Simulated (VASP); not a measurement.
# TiSi (Cmmm) in VASP: further runs

Runs on TiSi. Level: PBE. Tasks: single point.

Program: VASP 6.6.1. These are calculated values, not measurements. Logs are shortened: lines on timing, memory, paths and dates and some standing lists are left out, and cuts for length are marked.

## Step 1: The structure

Symmetry: Cmmm, No. 65, orthorhombic system. Conventional cell: a = 3.632 Å, b = 4.235 Å, c = 3.804 Å, α = 90.00°, β = 90.00°, γ = 90.00°. Ti (site symmetry mmm) has 8 Si at 2.63 to 2.85 Å and 4 Ti at 2.79 Å as nearest neighbours. Si (site symmetry mmm) has 8 Ti at 2.63 to 2.85 Å and 4 Si at 2.79 Å as nearest neighbours.

The cell comes from a database or a generator and needn't be the stable form of this composition.

## Step 2: Single point, PBE

INCAR

```
ADDGRID = F ; ALGO = Normal
EDIFF = 1E-6 ; ENCUT = 460
GGA = PE ; ISIF = 2
ISMEAR = -1 ; LASPH = T
LCHARG = F ; LREAL = F
LWAVE = F ; NELM = 100
PREC = Accurate ; SIGMA = 0.1
```

KPOINTS

```
k-points
0
Gamma
  17 17 13
```

POSCAR

```
TiSi
1.0
    1.8161780000     -2.1176240000      0.0000000000
    1.8161780000      2.1176240000      0.0000000000
    0.0000000000      0.0000000000      3.8039340000
Ti Si
1 1
Direct
    0.5000000000      0.5000000000      0.0000000000
    0.0000000000      0.0000000000      0.5000000000
```

Potentials or basis: VASP PAW PBE potentials, release 64 (Ti_sv, Si).

Started as:

```
$ cat potpaw_PBE.64/Ti_sv/POTCAR potpaw_PBE.64/Si/POTCAR > POTCAR
$ mpirun -np 1 vasp_std > vasp.out
```

OUTCAR:

```text
EDIFF = 1E-6
   ENCUT = 460
   GGA = PE
   ISIF = 2
   ISMEAR = -1
   LASPH = T
   LREAL = F
   NELM = 100
   PREC = Accurate

 Found    567 irreducible k-points:

 Following reciprocal coordinates:
            Coordinates               Weight
  0.000000  0.000000  0.000000      1.000000
  0.058824 -0.000000  0.000000      4.000000
  0.117647 -0.000000  0.000000      4.000000
  0.176471 -0.000000  0.000000      4.000000
  0.235294 -0.000000  0.000000      4.000000
  0.294118  0.000000  0.000000      4.000000
   k-points           NKPTS =    567   k-points in BZ     NKDIM =    567   number of bands    NBANDS=     12
   number of dos      NEDOS =    301   number of ions     NIONS =      2
   total plane-waves  NPLWV =  11200
   dimension x,y,z NGX =    20 NGY =   20 NGZ =   28
   dimension x,y,z NGXF=    40 NGYF=   40 NGZF=   56
   ions per type =               1   1
   NGX,Y,Z   is equivalent  to a cutoff of  11.92, 11.92, 12.24 a.u.
   NGXF,Y,Z  is equivalent  to a cutoff of  23.84, 23.84, 24.47 a.u.
 SYSTEM =  unknown system
   PREC   = accura    normal or accurate (medium, high low for compatibility)
   ISTART =      0    job   : 0-new  1-cont  2-samecut
   ICHARG =      2    charge: 1-file 2-atom 10-const
   ISPIN  =      1    spin polarized calculation?
   LNONCOLLINEAR =      F non collinear calculations
   LSORBIT =      F    spin-orbit coupling
   LASPH  =      T    aspherical Exc in radial PAW
   ENCUT  =  460.0 eV  33.81 Ry    5.81 a.u.   4.88  4.88  6.65*2*pi/ulx,y,z
   NELM   =    100;   NELMIN=  2; NELMDL= -5     # of ELM steps
   EDIFF  = 0.1E-05   stopping-criterion for ELM
   LREAL  =      F    real-space projection
[... 7 lines left out ...]
   TEBEG  =    0.0;   TEEND  =   0.0 temperature during run
   PSTRESS=    0.0 pullay stress
   NELECT =      16.0000    total number of electrons
   NUPDOWN=      -1.0000    fix difference up-down
   EMIN   =  10.00;   EMAX   =-10.00  energy-range for DOS
   EFERMI =   0.00;   METHOD = LEGACY
   ISMEAR =    -1;   SIGMA  =   0.10  broadening in eV -4-tet -1-fermi 0-gaus
   EFERMI_NEDOS =   21; number of points for ismear=-14 and -15
   IALGO  =     38    algorithm
   IMIX   =      4    mixing-type and parameters
     AMIX     =   0.40;   BMIX     =  1.00
     AMIX_MAG =   1.60;   BMIX_MAG =  1.00
  volume/ion in A,a.u.               =      14.63        98.73
  Fermi-wavevector in a.u.,A,eV,Ry     =   1.338725  2.529824 24.384157  1.792185
  Thomas-Fermi vector in A             =   2.467173
   LORBIT       =      0    0 simple, 1 ext, 2 COOP (PROOUT), +10 PAW based schemes
   GGA     = PE    functional components
   LHFCALC =     F    Hartree Fock is set to
   AEXX    =    0.0000 exact exchange contribution
   IVDW    =     0    specifies the selected vdW correction
   LEPSILON=     F    determine dielectric tensor
   LRPA    =     F    only Hartree local field effects (RPA)
 non-spin polarized calculation
  energy-cutoff  :      460.00
  volume of cell :       29.26
 maximum number of plane-waves:       673
   NGX =  9   NGY =  9   NGZ = 13

 number of electron      16.0000007 magnetization

 Free energy of the ion-electron system (eV)
  ---------------------------------------------------
  ext. energy  EPLUGINS =         0.00000000
  ---------------------------------------------------
  free energy    TOTEN  =       -14.33718898 eV

  energy without entropy =      -14.29673577  energy(sigma->0) =      -14.31696237

 E-fermi :  10.1237     XC(G=0): -11.7313

 val. band max:       10.1230748351   @ k =  -0.4118   0.3529   0.0000
 cond. band min:      10.1318640737   @ k =   0.4706   0.2941   0.0769
 fundamental gap:      0.0087892386
 Fermi energy:        10.1237496691

 k-point     1 :       0.0000    0.0000    0.0000
  band No.  band energies     occupation
      1     -46.5836      2.00000
      2     -22.9926      2.00000
      3     -22.5798      2.00000
      4     -22.4730      2.00000
      5      -1.6016      2.00000
      6       7.7266      2.00000
      7       8.4463      2.00000
      8       8.9952      1.99997
      9      11.7813      0.00000
     10      12.4577      0.00000
     11      13.0307      0.00000
     12      15.2873      0.00000

 k-point     2 :       0.0588   -0.0000    0.0000
  band No.  band energies     occupation
      1     -46.5812      2.00000
      2     -22.9903      2.00000
      3     -22.5889      2.00000
      4     -22.4818      2.00000
      5      -1.5320      2.00000
      6       7.7826      2.00000
      7       8.3972      2.00000
      8       8.9966      1.99997
      9      11.8473      0.00000
     10      12.4693      0.00000
     11      12.9435      0.00000
     12      14.8772      0.00000

 k-point     3 :       0.1176   -0.0000    0.0000
  band No.  band energies     occupation
      1     -46.5745      2.00000
      2     -22.9834      2.00000
      3     -22.6248      2.00000
      4     -22.4971      2.00000
      5      -1.3245      2.00000
      6       7.9352      2.00000
      7       8.2625      2.00000
      8       8.9644      1.99998
      9      12.0193      0.00000
     10      12.5215      0.00000
     11      12.7262      0.00000
     12      13.8555      0.00000

 k-point     4 :       0.1765   -0.0000    0.0000
  band No.  band energies     occupation
      1     -46.5644      2.00000
      2     -22.9731      2.00000
      3     -22.6950      2.00000
      4     -22.5039      2.00000
      5      -0.9828      2.00000
      6       8.0722      2.00000
      7       8.1149      2.00000
      8       8.7996      2.00000
      9      12.2031      0.00000
     10      12.4737      0.00000
     11      12.6899      0.00000
     12      12.9368      0.00000

 k-point     5 :       0.2353   -0.0000    0.0000
  band No.  band energies     occupation
      1     -46.5521      2.00000
      2     -22.9605      2.00000
      3     -22.7875      2.00000
      4     -22.5030      2.00000
      5      -0.5125      2.00000
      6       7.8595      2.00000
      7       7.9211      2.00000
      8       8.6821      2.00000
      9      12.2317      0.00000
     10      12.3056      0.00000
     11      12.5146      0.00000
     12      13.0484      0.00000

 k-point     6 :       0.2941    0.0000    0.0000
  band No.  band energies     occupation
      1     -46.5394      2.00000
      2     -22.9475      2.00000
      3     -22.8853      2.00000
      4     -22.4988      2.00000
      5       0.0784      2.00000
      6       7.0643      2.00000
      7       7.6535      2.00000
      8       8.8741      1.99999
      9      11.9835      0.00000
     10      12.3614      0.00000
     11      12.6736      0.00000
     12      13.5448      0.00000

 [... further k-points ...]
[... 5 lines left out ...]
  --------------------------------------------------------------------------------------
  -------------------------------------------------------------------------------------
  Total        0.0033671     -0.0847639      0.0375283      0.0000000      0.0000000      0.0000000
  in kB        0.1843705     -4.6414220      2.0549425      0.0000000      0.0000000      0.0000000
  external PRESSURE =      -0.8007030 kB  Pullay stress =       0.0000000 kB

 VOLUME and BASIS-vectors are now :
 -----------------------------------------------------------------------------
  energy-cutoff  :      460.00
  volume of cell :       29.26
      direct lattice vectors                 reciprocal lattice vectors
     1.816178000 -2.117624000  0.000000000     0.275303412 -0.236113682  0.000000000
     1.816178000  2.117624000  0.000000000     0.275303412  0.236113682  0.000000000
     0.000000000  0.000000000  3.803934000     0.000000000  0.000000000  0.262885739

 POSITION                                       TOTAL-FORCE (eV/Angst)
 -----------------------------------------------------------------------------------
      1.81618      0.00000      0.00000        -0.000000      0.000000      0.000000
      0.00000      0.00000      1.90197         0.000000     -0.000000      0.000000
 -----------------------------------------------------------------------------------
    total drift:                                0.000000      0.000000     -0.000000

  FREE ENERGIE OF THE ION-ELECTRON SYSTEM (eV)
  ---------------------------------------------------
  free  energy   TOTEN  =       -14.3371889775 eV

  energy  without entropy=      -14.2967357698  energy(sigma->0) =      -14.31696237
```

It took 53 s on 1 thread of Intel Xeon 6975P-C (Granite Rapids), shared host; peak memory 0.29 GiB.

The run converged, but some of its settings lie outside the range that counts as converged, so its numbers aren't taken as properties of the crystal.

What came out:

```
Free energy            : -14.3372 eV
Pressure               : -0.1 GPa
Band gap on the k mesh : none (metal or under the smearing width)
```

## Step 3: Single point, PBE

INCAR is that of step 2.

KPOINTS is that of step 2.

POSCAR

```
TiSi
1.0
    1.8161780000     -2.1176240000      0.0000000000
    1.8161780000      2.1176240000      0.0000000000
    0.0000000000      0.0000000000      3.8039340000
Ti Si
1 1
Direct
    0.4834930000      0.4984350000      0.0139910000
   -0.0019200000      0.0131110000      0.5008130000
```

Potentials or basis: VASP PAW PBE potentials, release 64 (Ti_sv, Si).

Started as:

```
$ cat potpaw_PBE.64/Ti_sv/POTCAR potpaw_PBE.64/Si/POTCAR > POTCAR
$ mpirun -np 1 vasp_std > vasp.out
```

OUTCAR:

```text
EDIFF = 1E-6
   ENCUT = 460
   GGA = PE
   ISIF = 2
   ISMEAR = -1
   LASPH = T
   LREAL = F
   NELM = 100
   PREC = Accurate

 Found   1879 irreducible k-points:

 Following reciprocal coordinates:
            Coordinates               Weight
  0.000000  0.000000  0.000000      1.000000
  0.058824 -0.000000  0.000000      2.000000
 -0.000000  0.058824  0.000000      2.000000
  0.117647 -0.000000  0.000000      2.000000
 -0.000000  0.117647  0.000000      2.000000
[... 156 lines left out ...]
      6       7.9678      2.00000
      7       8.2167      2.00000
      8       8.7929      2.00000
      9      12.1851      0.00000
     10      12.4720      0.00000
     11      12.6479      0.00000
     12      12.9968      0.00000

 [... further k-points ...]
[... 5 lines left out ...]
  --------------------------------------------------------------------------------------
  -------------------------------------------------------------------------------------
  Total        0.0701423     -0.0659329      0.1243969     -0.0002295     -0.0001757     -0.0765823
  in kB        3.8407893     -3.6102945      6.8116098     -0.0125678     -0.0096187     -4.1934217
  external PRESSURE =       2.3473682 kB  Pullay stress =       0.0000000 kB

 VOLUME and BASIS-vectors are now :
 -----------------------------------------------------------------------------
  energy-cutoff  :      460.00
  volume of cell :       29.26
      direct lattice vectors                 reciprocal lattice vectors
     1.816178000 -2.117624000  0.000000000     0.275303412 -0.236113682  0.000000000
     1.816178000  2.117624000  0.000000000     0.275303412  0.236113682  0.000000000
     0.000000000  0.000000000  3.803934000     0.000000000  0.000000000  0.262885739

 POSITION                                       TOTAL-FORCE (eV/Angst)
 -----------------------------------------------------------------------------------
      1.78336      0.03164      0.05322         0.329026      0.000189     -0.409457
      1.83650     -2.08579      1.90506        -0.329026     -0.000189      0.409457
 -----------------------------------------------------------------------------------
    total drift:                                0.000012      0.000043      0.000292

  FREE ENERGIE OF THE ION-ELECTRON SYSTEM (eV)
  ---------------------------------------------------
  free  energy   TOTEN  =       -14.3182858421 eV

  energy  without entropy=      -14.2782642829  energy(sigma->0) =      -14.29827506
```

OSZICAR:

```text
N       E                     dE             d eps       ncg     rms          rms(c)
DAV:   1     0.105087808531E+03    0.10509E+03   -0.80596E+03 45120   0.137E+03
DAV:   2    -0.544444852551E+01   -0.11053E+03   -0.10685E+03 46036   0.341E+02
DAV:   3    -0.154354840295E+02   -0.99910E+01   -0.97231E+01 84448   0.881E+01
DAV:   4    -0.158804908785E+02   -0.44501E+00   -0.44267E+00 54936   0.163E+01
DAV:   5    -0.158975201711E+02   -0.17029E-01   -0.17024E-01 67716   0.295E+00    0.113E+01
DAV:   6    -0.145067998695E+02    0.13907E+01   -0.10056E+01 56612   0.378E+01    0.393E+00
DAV:   7    -0.143306378542E+02    0.17616E+00   -0.11859E+00 53888   0.127E+01    0.275E+00
DAV:   8    -0.143204087607E+02    0.10229E-01   -0.16754E-01 50512   0.462E+00    0.688E-01
DAV:   9    -0.143176267615E+02    0.27820E-02   -0.20746E-02 52244   0.194E+00    0.311E-01
DAV:  10    -0.143182996025E+02   -0.67284E-03   -0.18516E-03 60396   0.473E-01    0.656E-02
DAV:  11    -0.143182874405E+02    0.12162E-04   -0.22475E-04 53276   0.129E-01    0.570E-02
DAV:  12    -0.143182868041E+02    0.63637E-06   -0.23516E-05 55784   0.528E-02    0.157E-02
DAV:  13    -0.143182858421E+02    0.96204E-06   -0.14907E-06 41196   0.157E-02
   1 F= -.14318286E+02 E0= -.14298275E+02  d E =-.400216E-01
```

stdout:

```text
POSCAR found type information on POSCAR TiSi
 POSCAR found :  2 types and       2 ions
 scaLAPACK will be used
 LDA part: xc-table for (Slater+PW92), standard interpolation
 POSCAR, INCAR and KPOINTS ok, starting setup
 FFT: planning ... GRIDC
 FFT: planning ... GRID_SOFT
 FFT: planning ... GRID
 WAVECAR not read
 entering main loop
```

Wall time 2.9 min (1 thread of Intel Xeon 6975P-C (Granite Rapids), shared host); peak memory 0.67 GiB.

These settings aren't checked as converged: the numbers below hold their error.

What came out:

```
Free energy            : -14.3183 eV
Pressure               : 0.2 GPa
Largest force          : 0.525 eV/Å
Band gap on the k mesh : none (metal or under the smearing width)
```

## Step 4: Single point, PBE

INCAR: that of step 3 with these lines changed.

```diff
@@ -6,2 +6,2 @@
 LWAVE = F ; NELM = 100
-PREC = Accurate ; SIGMA = 0.1
+PREC = Accurate ; SIGMA = 0.05
```

KPOINTS is that of step 3.

POSCAR

```
TiSi
1.0
    1.8161780000     -2.1176240000      0.0000000000
    1.8161780000      2.1176240000      0.0000000000
    0.0000000000      0.0000000000      3.8039340000
Ti Si
1 1
Direct
    0.5000000000      0.5000000000      0.0000000000
    0.0000000000      0.0000000000      0.5000000000
```

Started as:

```
$ cat potpaw_PBE.64/Ti_sv/POTCAR potpaw_PBE.64/Si/POTCAR > POTCAR
$ mpirun -np 1 vasp_std > vasp.out
```

Wall time 52 s (1 thread of Intel Xeon 6975P-C (Granite Rapids), shared host); peak memory 0.29 GiB.

The run converged, but some of its settings lie outside the range that counts as converged, so its numbers aren't taken as properties of the crystal.

What came out:

- Free energy: -14.3220 eV
- Pressure: -0.2 GPa
- Band gap on the k mesh: none (metal or under the smearing width)
